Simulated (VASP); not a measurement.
# CoH (P-3m1) in VASP: single point with PBEsol

Aim: the single point of CoH with PBEsol.

All numbers are computed with VASP 6.6.1; they aren't measurements. Logs are shortened: lines on timing, memory, paths and dates and some standing lists are left out, and cuts for length are marked.

## Step 1: The cell of the first run

It takes space group P-3m1 (No. 164, trigonal). The conventional cell has a = 2.756 Å, b = 2.756 Å, c = 4.547 Å, α = 90.00°, β = 90.00°, γ = 120.00°. Around Co (site symmetry 3m) lie 3 H at 1.64 Å. H (site symmetry 3m) is surrounded by 3 Co at 1.64 Å.

The cell comes from a database or a generator and needn't be the stable form of this composition.

## Step 2: Single point, PBEsol, collinear spin, typed start (Cu replaced by Co, lengths x 0.978, strained and moved within the space group)

Contents of INCAR:

```
  PREC = Accurate
  ENCUT = 520
  EDIFF = 1E-6
  ISMEAR = 0
  SIGMA = 0.1
  LREAL = False
  LASPH = True
  NELM = 150
  ALGO = Normal
  ISIF = 2
  LWAVE = False
  LCHARG = True
  ISPIN = 2
  MAGMOM = 3 3 0 0
  LORBIT = 11
  LMAXMIX = 4
  GGA = PS
  LELF = True
  LVHAR = True
  NBANDS = 22
```

Contents of KPOINTS:

```
Automatic mesh
0
Gamma
  9 9 4
```

Contents of POSCAR:

```
CoH
1.0
    2.7563190496      0.0000000000      0.0000000000
   -1.3781595247      2.3870423178      0.0000000000
    0.0000000000      0.0000000000      4.5473891829
Co H
2 2
Direct
    0.3333333300      0.6666666700      0.2763760000
    0.6666666700      0.3333333300      0.7236240000
    0.3333333300      0.6666666700      0.8133820000
    0.6666666700      0.3333333300      0.1866180000
```

Potentials or basis: VASP PAW PBE potentials, release 64 (Co, H).

Launch:

```console
$ cat potpaw_PBE.64/Co/POTCAR potpaw_PBE.64/H/POTCAR > POTCAR
$ mpirun -np 1 vasp_std > vasp.out
```

OUTCAR:

```text
PREC = Accurate
   ENCUT = 520
   EDIFF = 1E-6
   ISMEAR = 0
   LREAL = False
   LASPH = True
   NELM = 150
   ISIF = 2
   ISPIN = 2
   LORBIT = 11
   GGA = PS

 ion  position               nearest neighbor table
   1  0.333  0.667  0.276-   4 1.64   4 1.64   4 1.64   2 2.58   2 2.58   2 2.58   2 2.97   2 2.97
                             2 2.97
   2  0.667  0.333  0.724-   3 1.64   3 1.64   3 1.64   1 2.58   1 2.58   1 2.58   1 2.97   1 2.97
                             1 2.97
   3  0.333  0.667  0.813-   2 1.64   2 1.64   2 1.64
   4  0.667  0.333  0.187-   1 1.64   1 1.64   1 1.64

  LATTYP: Found a hexagonal cell.
 ALAT       =     2.7563190496
 C/A-ratio  =     1.6498050846

  Lattice vectors:

 A1 = (   2.7563190496,   0.0000000000,   0.0000000000)
 A2 = (  -1.3781595247,   2.3870423178,   0.0000000000)
 A3 = (   0.0000000000,   0.0000000000,   4.5473891829)

Analysis of symmetry for initial positions (statically):
=====================================================================
 Subroutine PRICEL returns:
 Original cell was already a primitive cell.

 Routine SETGRP: Setting up the symmetry group for a
 hexagonal supercell.

 Subroutine GETGRP returns: Found 12 space group operations
 (whereof 12 operations were pure point group operations)
 out of a pool of 24 trial point group operations.

The static configuration has the point symmetry D_3d.

Analysis of symmetry for dynamics (positions and initial velocities):
=====================================================================
 Subroutine PRICEL returns:
 Original cell was already a primitive cell.

 Routine SETGRP: Setting up the symmetry group for a
 hexagonal supercell.

 Subroutine GETGRP returns: Found 12 space group operations
 (whereof 12 operations were pure point group operations)
 out of a pool of 24 trial point group operations.

The dynamic configuration has the point symmetry D_3d.

Analysis of structural, dynamic, and magnetic symmetry:
=====================================================================
 Subroutine PRICEL returns:
 Original cell was already a primitive cell.

 Routine SETGRP: Setting up the symmetry group for a
 hexagonal supercell.

 Subroutine GETGRP returns: Found 12 space group operations
 (whereof 12 operations were pure point group operations)
 out of a pool of 24 trial point group operations.

The overall configuration has the point symmetry D_3d.

 Subroutine INISYM returns: Found 12 space group operations
 (whereof 12 operations are pure point group operations),
 and found     1 'primitive' translations

----------------------------------------------------------------------------------------

                                     Primitive cell

  volume of cell :      29.9193

  direct lattice vectors                    reciprocal lattice vectors
     2.756319050  0.000000000  0.000000000     0.362802702  0.209464238  0.000000000
    -1.378159525  2.387042318  0.000000000     0.000000000  0.418928476  0.000000000
     0.000000000  0.000000000  4.547389183     0.000000000  0.000000000  0.219906403

  length of vectors
     2.756319050  2.756319049  4.547389183     0.418928476  0.418928476  0.219906403

  position of ions in fractional coordinates (direct lattice)
     0.333333330  0.666666670  0.276376000
     0.666666670  0.333333330  0.723624000
     0.333333330  0.666666670  0.813382000
     0.666666670  0.333333330  0.186618000

  ion indices of the primitive-cell ions
   primitive index   ion index
                 1           1
                 2           2
                 3           3
                 4           4

----------------------------------------------------------------------------------------

 KPOINTS: Automatic mesh

Automatic generation of k-mesh.
 Grid dimensions read from file:
 generate k-points for:    9    9    4

 Generating k-lattice:

  Cartesian coordinates                     Fractional coordinates (reciprocal lattice)
     0.040311411  0.023273804  0.000000000     0.111111111  0.000000000  0.000000000
     0.000000000  0.046547608  0.000000000     0.000000000  0.111111111  0.000000000
     0.000000000  0.000000000  0.054976601     0.000000000  0.000000000  0.250000000

  Length of vectors
     0.046547608  0.046547608  0.054976601

  Shift w.r.t. Gamma in fractional coordinates (k-lattice)
     0.000000000  0.000000000  0.000000000

 Subroutine IBZKPT returns following result:
 ===========================================

 Found     43 irreducible k-points:

 Following reciprocal coordinates:
            Coordinates               Weight
  0.000000  0.000000  0.000000      1.000000
  0.111111  0.000000  0.000000      6.000000
  0.222222  0.000000  0.000000      6.000000
  0.333333 -0.000000  0.000000      6.000000
  0.444444  0.000000  0.000000      6.000000
  0.111111  0.111111  0.000000      6.000000
[... 16 lines left out ...]
  0.222222  0.111111  0.250000     12.000000
 -0.111111  0.333333  0.250000     12.000000
 [... further k-points ...]
   k-points           NKPTS =     43   k-points in BZ     NKDIM =     43   number of bands    NBANDS=     22
   number of dos      NEDOS =    301   number of ions     NIONS =      4
   total plane-waves  NPLWV =  14400
   dimension x,y,z NGX =    20 NGY =   20 NGZ =   36
   dimension x,y,z NGXF=    40 NGYF=   40 NGZF=   72
   ions per type =               2   2
   NGX,Y,Z   is equivalent  to a cutoff of  12.06, 12.06, 13.16 a.u.
   NGXF,Y,Z  is equivalent  to a cutoff of  24.13, 24.13, 26.32 a.u.
 SYSTEM =  unknown system
   PREC   = accura    normal or accurate (medium, high low for compatibility)
   ISTART =      0    job   : 0-new  1-cont  2-samecut
   ICHARG =      2    charge: 1-file 2-atom 10-const
   ISPIN  =      2    spin polarized calculation?
   LNONCOLLINEAR =      F non collinear calculations
   LSORBIT =      F    spin-orbit coupling
   LASPH  =      T    aspherical Exc in radial PAW
   ENCUT  =  520.0 eV  38.22 Ry    6.18 a.u.   5.12  5.12  8.46*2*pi/ulx,y,z
   NELM   =    150;   NELMIN=  2; NELMDL= -5     # of ELM steps
   EDIFF  = 0.1E-05   stopping-criterion for ELM
   LREAL  =      F    real-space projection
   EDIFFG = 0.1E-04   stopping-criterion for IOM
   NSW    =      0    number of steps for IOM
   IBRION =     -1    ionic relax: 0-MD 1-quasi-New 2-CG
   NFREE  =      0    steps in history (QN), initial steepest desc. (CG)
   ISIF   =      2    stress and relaxation
   ISYM   =      2    0-nonsym 1-usesym 2-fastsym
   POTIM  = 0.5000    time-step for ionic-motion
   TEBEG  =    0.0;   TEEND  =   0.0 temperature during run
   PSTRESS=    0.0 pullay stress
   NELECT =      20.0000    total number of electrons
   NUPDOWN=      -1.0000    fix difference up-down
   EMIN   =  10.00;   EMAX   =-10.00  energy-range for DOS
   EFERMI =   0.00;   METHOD = LEGACY
   ISMEAR =     0;   SIGMA  =   0.10  broadening in eV -4-tet -1-fermi 0-gaus
   EFERMI_NEDOS =   21; number of points for ismear=-14 and -15
   IALGO  =     38    algorithm
   IMIX   =      4    mixing-type and parameters
     AMIX     =   0.40;   BMIX     =  1.00
     AMIX_MAG =   1.60;   BMIX_MAG =  1.00
  volume/ion in A,a.u.               =       7.48        50.48
  Fermi-wavevector in a.u.,A,eV,Ry     =   1.431422  2.704995 27.877902  2.048968
  Thomas-Fermi vector in A             =   2.551160
   LORBIT       =     11    0 simple, 1 ext, 2 COOP (PROOUT), +10 PAW based schemes
   GGA     = PS    functional components
   LHFCALC =     F    Hartree Fock is set to
   AEXX    =    0.0000 exact exchange contribution
   IVDW    =     0    specifies the selected vdW correction
   LEPSILON=     F    determine dielectric tensor
   LRPA    =     F    only Hartree local field effects (RPA)
 spin polarized calculation
 Gauss-broadening in eV      SIGMA  =   0.10
  energy-cutoff  :      520.00
  volume of cell :       29.92
 maximum number of plane-waves:       822
   NGX = 11   NGY = 11   NGZ = 17

 number of electron      19.9999998 magnetization       2.3133341

 Free energy of the ion-electron system (eV)
  ---------------------------------------------------
  ext. energy  EPLUGINS =         0.00000000
  ---------------------------------------------------
  free energy    TOTEN  =       -21.42872813 eV

  energy without entropy =      -21.41350163  energy(sigma->0) =      -21.42111488

 E-fermi :   7.4972     XC(G=0): -12.4779

 val. band max:        7.4961322975   @ k =   0.0000   0.4444   0.2500
 cond. band min:       7.4979305362   @ k =   0.2222   0.0000   0.5000
 fundamental gap:      0.0017982386
 Fermi energy:         7.4971509174

 spin component 1

 k-point     1 :       0.0000    0.0000    0.0000
  band No.  band energies     occupation
      1      -3.4050      1.00000
      2       0.1673      1.00000
      3       4.9614      1.00000
      4       5.0695      1.00000
      5       5.0695      1.00000
      6       5.2346      1.00000
[... 574 lines left out ...]
      6       5.0508      1.00000
[... 14 lines left out ...]
     21      27.7934      0.00000
     22      29.0371      0.00000

 [... further k-points ...]

 spin component 2

 k-point     1 :       0.0000    0.0000    0.0000
  band No.  band energies     occupation
      1      -3.3837      1.00000
      2       0.4354      1.00000
      3       5.6007      1.00000
      4       6.1113      1.00000
      5       6.1113      1.00000
      6       6.3803      1.00000
[... 574 lines left out ...]
      6       6.0964      1.00000
[... 14 lines left out ...]
     21      27.9917      0.00000
     22      29.2278      0.00000

 [... further k-points ...]

------------------------ aborting loop because EDIFF is reached ----------------------------------------

  FORCE on cell =-STRESS in cart. coord.  units (eV):
  Direction    XX          YY          ZZ          XY          YZ          ZX
  --------------------------------------------------------------------------------------
  -------------------------------------------------------------------------------------
  Total       -2.6338725     -2.6338725     -4.0563043     -0.0000000      0.0000000     -0.0000000
  in kB     -141.0436696   -141.0436696   -217.2147848     -0.0000000      0.0000000     -0.0000000
  external PRESSURE =    -166.4340414 kB  Pullay stress =       0.0000000 kB

 VOLUME and BASIS-vectors are now :
 -----------------------------------------------------------------------------
  energy-cutoff  :      520.00
  volume of cell :       29.92
      direct lattice vectors                 reciprocal lattice vectors
     2.756319050  0.000000000  0.000000000     0.362802702  0.209464238  0.000000000
    -1.378159525  2.387042318  0.000000000     0.000000000  0.418928476  0.000000000
     0.000000000  0.000000000  4.547389183     0.000000000  0.000000000  0.219906403

 POSITION                                       TOTAL-FORCE (eV/Angst)
 -----------------------------------------------------------------------------------
     -0.00000      1.59136      1.25679         0.000000      0.000000      0.229873
      1.37816      0.79568      3.29060        -0.000000      0.000000     -0.229873
     -0.00000      1.59136      3.69876        -0.000000     -0.000000      0.368297
      1.37816      0.79568      0.84862         0.000000      0.000000     -0.368297
 -----------------------------------------------------------------------------------
    total drift:                               -0.000000      0.000000      0.000000

  FREE ENERGIE OF THE ION-ELECTRON SYSTEM (eV)
  ---------------------------------------------------
  free  energy   TOTEN  =       -21.4287281328 eV

  energy  without entropy=      -21.4135016328  energy(sigma->0) =      -21.42111488

 total charge

# of ion       s       p       d       tot
------------------------------------------
    1        0.390   0.467   7.356   8.214
    2        0.390   0.467   7.356   8.214
    3        0.545   0.037   0.000   0.582
    4        0.545   0.037   0.000   0.582
--------------------------------------------------
tot          1.870   1.009  14.713  17.592

 magnetization (x)

# of ion       s       p       d       tot
------------------------------------------
    1       -0.001  -0.012   1.209   1.196
    2       -0.001  -0.012   1.209   1.196
    3       -0.013  -0.001   0.000  -0.014
    4       -0.013  -0.001   0.000  -0.014
--------------------------------------------------
tot         -0.029  -0.025   2.417   2.363
```

It took 28 s on 1 thread of Intel Xeon Platinum 8559C (Emerald Rapids), shared host; peak memory 0.17 GiB.

Results:

```yaml
Free_energy: -21.4287 eV
Pressure: -16.6 GPa
Largest_force: 0.368 eV/Å
Band_gap_on_the_k_mesh: none (metal or under the smearing width)
Net_moment: 2.31 μB per cell
Site_moments: Co +1.20; H -0.01 μB
Valence_electrons_inside_the_program's_atomic_spheres: Co 8.21; H 0.58
```

Forces on the atoms (eV/Å):
```
Co   0.000  0.000  0.230
Co   0.000  0.000 -0.230
H    0.000  0.000  0.368
H    0.000  0.000 -0.368
```

Caveat: so large a pressure means that the cell lies far from this level's equilibrium, or that cutoff or potentials fall short; the potentials were made for another functional, which shifts forces and pressure.
